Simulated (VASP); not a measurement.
# Li2O (Fm-3m) in VASP: further runs

Aim: see how the results for Li2O move with the level of theory and the settings. Levels: RPBE, PBEsol, PBE0. Tasks: single point, relaxation of the atoms.

All numbers are computed with VASP 6.6.1; they aren't measurements. Logs are shortened: lines on timing, memory, paths and dates and some standing lists are left out, and cuts for length are marked.

### 1 The crystal as given

The structure is cubic, space group Fm-3m (No. 225). Conventional cell: a = 4.654 Å, b = 4.654 Å, c = 4.654 Å, α = 90.00°, β = 90.00°, γ = 90.00°. O (site symmetry m-3m) is surrounded by 8 Li at 2.02 Å. Li (site symmetry -43m) is surrounded by 4 O at 2.02 Å.

The cell comes from a database or a generator and needn't be the stable form of this composition.

### 2 Single point, RPBE

Contents of run.py:

```python
from ase.calculators.vasp import Vasp
from ase.dft.bandgap import bandgap
from ase.spacegroup import crystal

atoms = crystal(
    ['O', 'Li'],
    basis=[[0.0, 0.0, 0.0], [0.25, 0.75, 0.75]],
    spacegroup=225,
    setting=1,
    cellpar=[4.65370876, 4.65370876, 4.65370876, 90.0, 90.0, 90.0],
    primitive_cell=True,
)
calc = Vasp(
    directory='calc',
    xc='rpbe',
    pp='PBE',
    setups='recommended',
    prec='Accurate',
    encut=520,
    ediff=1e-06,
    ismear=0,
    sigma=0.1,
    lreal=False,
    lasph=True,
    nelm=100,
    algo='Normal',
    isif=2,
    lwave=False,
    lcharg=False,
    kpts=[10, 10, 10],
    gamma=True,
    nbands=13,
)
atoms.calc = calc

print('energy (eV):', atoms.get_potential_energy())
print('free energy (eV):', atoms.get_potential_energy(force_consistent=True))
print('forces (eV/A):')
print(atoms.get_forces())
print('stress (eV/A^3, Voigt):', atoms.get_stress())
print('Fermi level (eV):', calc.get_fermi_level())
gap, top, bottom = bandgap(calc)
print('band gap (eV):', gap, 'from (spin, k, band)', top, 'to', bottom)
```

Potentials or basis: VASP PAW PBE potentials, release 64 (O, Li_sv).

Started as:

```sh
$ python run.py
```

Output:

```text
energy (eV): -13.65154277
free energy (eV): -13.65154277
forces (eV/A):
[[ 0. -0.  0.]
 [-0. -0. -0.]
 [ 0.  0.  0.]]
stress (eV/A^3, Voigt): [-0.01216929 -0.01216929 -0.01216929  0.         -0.          0.        ]
Fermi level (eV): 1.96130531
band gap (eV): 5.0588 from (spin, k, band) (0, np.int64(0), np.int64(5)) to (0, np.int64(30), np.int64(6))
```

OUTCAR:

```text
ENCUT = 520.000000
   EDIFF = 1.00e-06
   GGA = RP
   PREC = Accurate
   ISIF = 2
   ISMEAR = 0
   NELM = 100
   LASPH = .TRUE.
   LREAL = .FALSE.

 ion  position               nearest neighbor table
   1  0.000  0.000  0.000-   3 2.02   3 2.02   3 2.02   2 2.02   3 2.02   2 2.02   2 2.02   2 2.02

   2  0.250  0.250  0.250-   1 2.02   1 2.02   1 2.02   1 2.02   3 2.33   3 2.33   3 2.33   3 2.33
                             3 2.33   3 2.33
   3  0.750  0.750  0.750-   1 2.02   1 2.02   1 2.02   1 2.02   2 2.33   2 2.33   2 2.33   2 2.33
                             2 2.33   2 2.33

  LATTYP: Found a face centered cubic cell.
 ALAT       =     4.6537087600

  Lattice vectors:

 A1 = (   0.0000000000,   2.3268543800,   2.3268543800)
 A2 = (   2.3268543800,   0.0000000000,   2.3268543800)
 A3 = (   2.3268543800,   2.3268543800,   0.0000000000)

Analysis of symmetry for initial positions (statically):
=====================================================================
 Subroutine PRICEL returns:
 Original cell was already a primitive cell.

 Routine SETGRP: Setting up the symmetry group for a
 face centered cubic supercell.

 Subroutine GETGRP returns: Found 48 space group operations
 (whereof 48 operations were pure point group operations)
 out of a pool of 48 trial point group operations.

The static configuration has the point symmetry O_h .

Analysis of symmetry for dynamics (positions and initial velocities):
=====================================================================
 Subroutine PRICEL returns:
 Original cell was already a primitive cell.

 Routine SETGRP: Setting up the symmetry group for a
 face centered cubic supercell.

 Subroutine GETGRP returns: Found 48 space group operations
 (whereof 48 operations were pure point group operations)
 out of a pool of 48 trial point group operations.

The dynamic configuration has the point symmetry O_h .

 Subroutine INISYM returns: Found 48 space group operations
 (whereof 48 operations are pure point group operations),
 and found     1 'primitive' translations

----------------------------------------------------------------------------------------

                                     Primitive cell

  volume of cell :      25.1963

  direct lattice vectors                    reciprocal lattice vectors
     0.000000000  2.326854380  2.326854380    -0.214882377  0.214882377  0.214882377
     2.326854380  0.000000000  2.326854380     0.214882377 -0.214882377  0.214882377
     2.326854380  2.326854380  0.000000000     0.214882377  0.214882377 -0.214882377

  length of vectors
     3.290669022  3.290669022  3.290669022     0.372187195  0.372187195  0.372187195

  position of ions in fractional coordinates (direct lattice)
     0.000000000  0.000000000  0.000000000
     0.250000000  0.250000000  0.250000000
     0.750000000  0.750000000  0.750000000

  ion indices of the primitive-cell ions
   primitive index   ion index
                 1           1
                 2           2
                 3           3

----------------------------------------------------------------------------------------

 KPOINTS: KPOINTS created by Atomic Simulation Env

Automatic generation of k-mesh.
 Grid dimensions read from file:
 generate k-points for:   10   10   10

 Generating k-lattice:

  Cartesian coordinates                     Fractional coordinates (reciprocal lattice)
    -0.021488238  0.021488238  0.021488238     0.100000000  0.000000000  0.000000000
     0.021488238 -0.021488238  0.021488238     0.000000000  0.100000000  0.000000000
     0.021488238  0.021488238 -0.021488238     0.000000000  0.000000000  0.100000000

  Length of vectors
     0.037218719  0.037218719  0.037218719

  Shift w.r.t. Gamma in fractional coordinates (k-lattice)
     0.000000000  0.000000000  0.000000000

 Subroutine IBZKPT returns following result:
 ===========================================

 Found     47 irreducible k-points:

 Following reciprocal coordinates:
            Coordinates               Weight
  0.000000  0.000000  0.000000      1.000000
  0.100000  0.000000  0.000000      8.000000
  0.200000  0.000000  0.000000      8.000000
  0.300000  0.000000  0.000000      8.000000
  0.400000  0.000000  0.000000      8.000000
  0.500000  0.000000  0.000000      4.000000
[... 16 lines left out ...]
  0.300000  0.300000  0.000000      6.000000
  0.400000  0.300000  0.000000     24.000000
 [... further k-points ...]
   k-points           NKPTS =     47   k-points in BZ     NKDIM =     47   number of bands    NBANDS=     13
   number of dos      NEDOS =    301   number of ions     NIONS =      3
   total plane-waves  NPLWV =  13824
   dimension x,y,z NGX =    24 NGY =   24 NGZ =   24
   dimension x,y,z NGXF=    48 NGYF=   48 NGZF=   48
   ions per type =               1   2
   NGX,Y,Z   is equivalent  to a cutoff of  12.12, 12.12, 12.12 a.u.
   NGXF,Y,Z  is equivalent  to a cutoff of  24.25, 24.25, 24.25 a.u.
 SYSTEM =  unknown system
   PREC   = accura    normal or accurate (medium, high low for compatibility)
   ISTART =      0    job   : 0-new  1-cont  2-samecut
   ICHARG =      2    charge: 1-file 2-atom 10-const
   ISPIN  =      1    spin polarized calculation?
   LNONCOLLINEAR =      F non collinear calculations
   LSORBIT =      F    spin-orbit coupling
   LASPH  =      T    aspherical Exc in radial PAW
   ENCUT  =  520.0 eV  38.22 Ry    6.18 a.u.   6.12  6.12  6.12*2*pi/ulx,y,z
   NELM   =    100;   NELMIN=  2; NELMDL= -5     # of ELM steps
   EDIFF  = 0.1E-05   stopping-criterion for ELM
   LREAL  =      F    real-space projection
   EDIFFG = 0.1E-04   stopping-criterion for IOM
   NSW    =      0    number of steps for IOM
   IBRION =     -1    ionic relax: 0-MD 1-quasi-New 2-CG
   NFREE  =      0    steps in history (QN), initial steepest desc. (CG)
   ISIF   =      2    stress and relaxation
   ISYM   =      2    0-nonsym 1-usesym 2-fastsym
   POTIM  = 0.5000    time-step for ionic-motion
   TEBEG  =    0.0;   TEEND  =   0.0 temperature during run
   PSTRESS=    0.0 pullay stress
   NELECT =      12.0000    total number of electrons
   NUPDOWN=      -1.0000    fix difference up-down
   EMIN   =  10.00;   EMAX   =-10.00  energy-range for DOS
   EFERMI =   0.00;   METHOD = LEGACY
   ISMEAR =     0;   SIGMA  =   0.10  broadening in eV -4-tet -1-fermi 0-gaus
   EFERMI_NEDOS =   21; number of points for ismear=-14 and -15
   IALGO  =     38    algorithm
   IMIX   =      4    mixing-type and parameters
     AMIX     =   0.40;   BMIX     =  1.00
     AMIX_MAG =   1.60;   BMIX_MAG =  1.00
  volume/ion in A,a.u.               =       8.40        56.68
  Fermi-wavevector in a.u.,A,eV,Ry     =   1.278467  2.415952 22.238407  1.634477
  Thomas-Fermi vector in A             =   2.411008
   LORBIT       =      0    0 simple, 1 ext, 2 COOP (PROOUT), +10 PAW based schemes
   GGA     = RP    functional components
   LHFCALC =     F    Hartree Fock is set to
   AEXX    =    0.0000 exact exchange contribution
   IVDW    =     0    specifies the selected vdW correction
   LEPSILON=     F    determine dielectric tensor
   LRPA    =     F    only Hartree local field effects (RPA)
 non-spin polarized calculation
 Gauss-broadening in eV      SIGMA  =   0.10
  energy-cutoff  :      520.00
  volume of cell :       25.20
 maximum number of plane-waves:       700
   NGX = 13   NGY = 13   NGZ = 13

 number of electron      11.9999976 magnetization

 Free energy of the ion-electron system (eV)
  ---------------------------------------------------
  ext. energy  EPLUGINS =         0.00000000
  ---------------------------------------------------
  free energy    TOTEN  =       -13.65154277 eV

  energy without entropy =      -13.65154277  energy(sigma->0) =      -13.65154277

 E-fermi :   1.9613     XC(G=0):  -9.4288

 val. band max:        1.4048894794   @ k =   0.0000   0.0000   0.0000
 cond. band min:       6.4636650559   @ k =   0.5000   0.5000   0.0000
 fundamental gap:      5.0587755765
 Fermi energy:         1.9613053096

 k-point     1 :       0.0000    0.0000    0.0000
  band No.  band energies     occupation
      1     -41.9158      2.00000
      2     -41.6200      2.00000
      3     -14.1043      2.00000
      4       1.4049      2.00000
      5       1.4049      2.00000
      6       1.4049      2.00000
      7       6.6245      0.00000
      8      13.4595      0.00000
      9      13.4595      0.00000
     10      13.4596      0.00000
     11      20.3954      0.00000
     12      20.3954      0.00000
     13      20.3954      0.00000

 k-point     2 :       0.1000    0.0000    0.0000
  band No.  band energies     occupation
      1     -41.9075      2.00000
      2     -41.6265      2.00000
      3     -14.0857      2.00000
      4       1.0755      2.00000
      5       1.3599      2.00000
      6       1.3599      2.00000
      7       6.8999      0.00000
      8      13.4602      0.00000
      9      13.6005      0.00000
     10      13.6005      0.00000
     11      19.3510      0.00000
     12      19.3510      0.00000
     13      20.7032      0.00000
[... 321 lines left out ...]
 k-point    23 :       0.3000    0.3000    0.0000
  band No.  band energies     occupation
      1     -41.8408      2.00000
      2     -41.6754      2.00000
      3     -13.9306      2.00000
      4       0.1627      2.00000
      5       0.5001      2.00000
      6       0.5002      2.00000
      7       7.3462      0.00000
      8      14.2781      0.00000
      9      14.2782      0.00000
     10      15.1464      0.00000
     11      15.5831      0.00000
     12      22.7706      0.00000
     13      24.8311      0.00000

 k-point    24 :       0.4000    0.3000    0.0000
  band No.  band energies     occupation
      1     -41.8198      2.00000
      2     -41.6918      2.00000
      3     -13.8890      2.00000
      4      -0.1933      2.00000
      5       0.3674      2.00000
      6       0.4043      2.00000
      7       7.3290      0.00000
      8      14.0314      0.00000
      9      14.4710      0.00000
     10      15.4620      0.00000
     11      16.3457      0.00000
     12      22.4167      0.00000
     13      23.5810      0.00000

 [... further k-points ...]

------------------------ aborting loop because EDIFF is reached ----------------------------------------

  FORCE on cell =-STRESS in cart. coord.  units (eV):
  Direction    XX          YY          ZZ          XY          YZ          ZX
  --------------------------------------------------------------------------------------
  -------------------------------------------------------------------------------------
  Total        0.3066215      0.3066215      0.3066215     -0.0000000     -0.0000000      0.0000000
  in kB       19.4973517     19.4973517     19.4973517     -0.0000000     -0.0000000      0.0000000
  external PRESSURE =      19.4973517 kB  Pullay stress =       0.0000000 kB

 VOLUME and BASIS-vectors are now :
 -----------------------------------------------------------------------------
  energy-cutoff  :      520.00
  volume of cell :       25.20
      direct lattice vectors                 reciprocal lattice vectors
     0.000000000  2.326854380  2.326854380    -0.214882377  0.214882377  0.214882377
     2.326854380  0.000000000  2.326854380     0.214882377 -0.214882377  0.214882377
     2.326854380  2.326854380  0.000000000     0.214882377  0.214882377 -0.214882377

 POSITION                                       TOTAL-FORCE (eV/Angst)
 -----------------------------------------------------------------------------------
      0.00000      0.00000      0.00000         0.000000     -0.000000      0.000000
      1.16343      1.16343      1.16343        -0.000000     -0.000000     -0.000000
      3.49028      3.49028      3.49028         0.000000      0.000000      0.000000
 -----------------------------------------------------------------------------------
    total drift:                               -0.000000      0.000000      0.000000

  FREE ENERGIE OF THE ION-ELECTRON SYSTEM (eV)
  ---------------------------------------------------
  free  energy   TOTEN  =       -13.6515427736 eV

  energy  without entropy=      -13.6515427736  energy(sigma->0) =      -13.65154277
```

INCAR:

```text
ENCUT = 520.000000
SIGMA = 0.100000
EDIFF = 1.00e-06
ALGO = Normal
GGA = RP
PREC = Accurate
ISIF = 2
ISMEAR = 0
NBANDS = 13
NELM = 100
LASPH = .TRUE.
LCHARG = .FALSE.
LWAVE = .FALSE.
LREAL = .FALSE.
```

It took 5.7 s on 1 thread of Intel Xeon 6975P-C (Granite Rapids), shared host; peak memory 0.14 GiB.

Results:

```
Free energy            : -13.6515 eV
Band gap on the k mesh : 5.06 eV, indirect (least direct gap 5.22 eV)
```

Levels at points of the mesh, in eV from the valence-band top:
| k point | band 4 | band 5 | band 6 | band 7 | band 8 | band 9 |
| --- | --- | --- | --- | --- | --- | --- |
| (0.00, 0.00, 0.00) | 0.00 | 0.00 | 0.00 | 5.22 | 12.05 | 12.05 |
| (0.50, 0.00, 0.00) | -2.68 | -0.43 | -0.43 | 9.18 | 9.76 | 12.13 |
| (0.50, 0.50, 0.00) | -1.56 | -1.32 | -1.32 | 5.06 | 13.55 | 13.55 |

Caveat: the cutoff is under 1.25 times the usual one of these potentials, so pressure, stress and relaxed cells hold a basis-set (Pulay) error; the PAW data sets were made with another functional, which shifts forces and pressure a little.

### 3 Relaxation of the atoms, PBEsol (cell strained at random at fixed volume)

Contents of run.py:

```python
from ase.calculators.vasp import Vasp
from ase.io import read

atoms = read('Li2O.cif')
calc = Vasp(
    directory='calc',
    xc='pbesol',
    pp='PBE',
    setups='recommended',
    prec='Accurate',
    encut=520,
    ediff=1e-07,
    ismear=0,
    sigma=0.01,
    lreal=False,
    lasph=True,
    nelm=100,
    algo='Normal',
    isif=2,
    lwave=False,
    lcharg=False,
    ibrion=2,
    nsw=60,
    ediffg=-0.02,
    kpts=[10, 10, 10],
    gamma=True,
)
atoms.calc = calc

print('energy (eV):', atoms.get_potential_energy())
print('free energy (eV):', atoms.get_potential_energy(force_consistent=True))
print('forces (eV/A):')
print(atoms.get_forces())
print('stress (eV/A^3, Voigt):', atoms.get_stress())
print('Fermi level (eV):', calc.get_fermi_level())
print('cell (A, degrees):', atoms.cell.cellpar())
print('volume (A^3):', atoms.get_volume())
print('scaled positions:')
print(atoms.get_scaled_positions())
```

Contents of Li2O.cif:

```cif
data_Li2O
_cell_length_a 3.27871011
_cell_length_b 3.28387586
_cell_length_c 3.29563425
_cell_angle_alpha 60.35473292
_cell_angle_beta 60.54827459
_cell_angle_gamma 59.67152793
_space_group_name_H-M_alt 'P1'
_space_group_name_Hall 'P 1'
_space_group_IT_number 1
loop_
_space_group_symop_operation_xyz
'x,y,z'
loop_
_atom_site_label
_atom_site_type_symbol
_atom_site_symmetry_multiplicity
_atom_site_Wyckoff_symbol
_atom_site_fract_x
_atom_site_fract_y
_atom_site_fract_z
_atom_site_occupancy
O1 O 1 a 0.0000000000 0.0000000000 0.0000000000 1
Li1 Li 1 a 0.2500000000 0.2500000000 0.2500000000 1
Li2 Li 1 a 0.7500000000 0.7500000000 0.7500000000 1
```

Potentials or basis: VASP PAW PBE potentials, release 64 (O, Li_sv).

Started as:

```sh
$ python run.py
```

Wall time 40 s (1 thread of Intel Xeon 6975P-C (Granite Rapids), shared host); peak memory 0.23 GiB.

The run converged. Its results:

| Item | Value |
| --- | --- |
| Free energy | -14.7348 eV |
| Band gap on the k mesh | 4.74 eV, indirect (least direct gap 4.98 eV) |

Forces in eV/Å, atoms in the order of the input:
```
O    0.000  0.000  0.000
Li   0.000  0.000 -0.003
Li   0.000  0.000  0.003
```

Final structure:
```cif
data_structure
_symmetry_space_group_name_H-M 'P 1'
_symmetry_Int_Tables_number 1
_cell_length_a 3.2787
_cell_length_b 3.2839
_cell_length_c 3.2956
_cell_angle_alpha 60.355
_cell_angle_beta 60.548
_cell_angle_gamma 59.672
_cell_volume 25.20
loop_
_atom_site_label
_atom_site_type_symbol
_atom_site_fract_x
_atom_site_fract_y
_atom_site_fract_z
_atom_site_occupancy
O1 O 0.00000 0.00000 0.00000 1
Li1 Li 0.25000 0.25000 0.25000 1
Li2 Li 0.75000 0.75000 0.75000 1
```

Levels at points of the mesh, in eV from the valence-band top:
```csv
k point,band 2,band 3,band 4,band 5,band 6,band 7,band 8,band 9,band 10
"(0.00, 0.00, 0.00)",-42.02,-15.34,-0.05,-0.02,0.00,4.98,11.46,11.72,11.79
"(0.50, 0.00, 0.00)",-42.17,-15.11,-2.78,-0.50,-0.45,8.93,9.49,11.69,11.78
"(0.00, 0.50, 0.00)",-42.17,-15.11,-2.77,-0.50,-0.45,8.93,9.49,11.65,11.82
"(0.50, 0.50, 0.00)",-42.11,-15.08,-1.63,-1.39,-1.32,4.77,13.13,13.29,14.23
"(0.00, 0.00, 0.50)",-42.17,-15.13,-2.78,-0.46,-0.40,8.87,9.49,11.83,11.97
"(0.50, 0.00, 0.50)",-42.12,-15.06,-1.60,-1.44,-1.38,4.74,13.05,13.27,14.42
"(0.00, 0.50, 0.50)",-42.11,-15.07,-1.61,-1.42,-1.36,4.75,13.04,13.31,14.36
"(0.50, 0.50, 0.50)",-42.17,-15.12,-2.78,-0.50,-0.44,8.93,9.49,11.62,11.87
```

Caveat: the cutoff is under 1.25 times the usual one of these potentials, so pressure, stress and relaxed cells hold a basis-set (Pulay) error; the relaxation stopped at its first step, so nothing moved; the PAW data sets were made with another functional, which shifts forces and pressure a little.

### 4 Single point, PBE0

Contents of run.py:

```python
from ase.calculators.vasp import Vasp
from ase.dft.bandgap import bandgap
from ase.spacegroup import crystal

atoms = crystal(
    ['O', 'Li'],
    basis=[[0.0, 0.0, 0.0], [0.25, 0.75, 0.75]],
    spacegroup=225,
    setting=1,
    cellpar=[4.65370876, 4.65370876, 4.65370876, 90.0, 90.0, 90.0],
    primitive_cell=True,
)
calc = Vasp(
    directory='calc',
    xc='pbe0',
    pp='PBE',
    setups='recommended',
    prec='Accurate',
    encut=400,
    ediff=0.0001,
    ismear=0,
    sigma=0.05,
    lreal=False,
    lasph=True,
    nelm=60,
    algo='Normal',
    isif=2,
    lwave=False,
    lcharg=False,
    precfock='Fast',
    hfrcut=-1,
    kpts=[5, 5, 5],
    gamma=True,
    nbands=13,
)
atoms.calc = calc

print('energy (eV):', atoms.get_potential_energy())
print('free energy (eV):', atoms.get_potential_energy(force_consistent=True))
print('forces (eV/A):')
print(atoms.get_forces())
print('stress (eV/A^3, Voigt):', atoms.get_stress())
print('Fermi level (eV):', calc.get_fermi_level())
gap, top, bottom = bandgap(calc)
print('band gap (eV):', gap, 'from (spin, k, band)', top, 'to', bottom)
```

Started as:

```sh
$ python run.py
```

Wall time 32 s (1 thread of Intel Xeon 6975P-C (Granite Rapids), shared host); peak memory 0.13 GiB.

The run converged, but a check on its numbers failed (symmetry, net force, bounds or a known fault of this set-up), so they aren't taken as properties of the crystal.

Caveat: the k mesh is coarse (spacing up to 0.47 Å⁻¹), so the values aren't converged, least of all with exact exchange; the cutoff lies under the usual one of these potentials, so the numbers hold a large basis-set error; the PAW data sets were made with another functional, which shifts forces and pressure a little; an odd mesh through Γ misses points on the zone boundary, where band edges often lie.
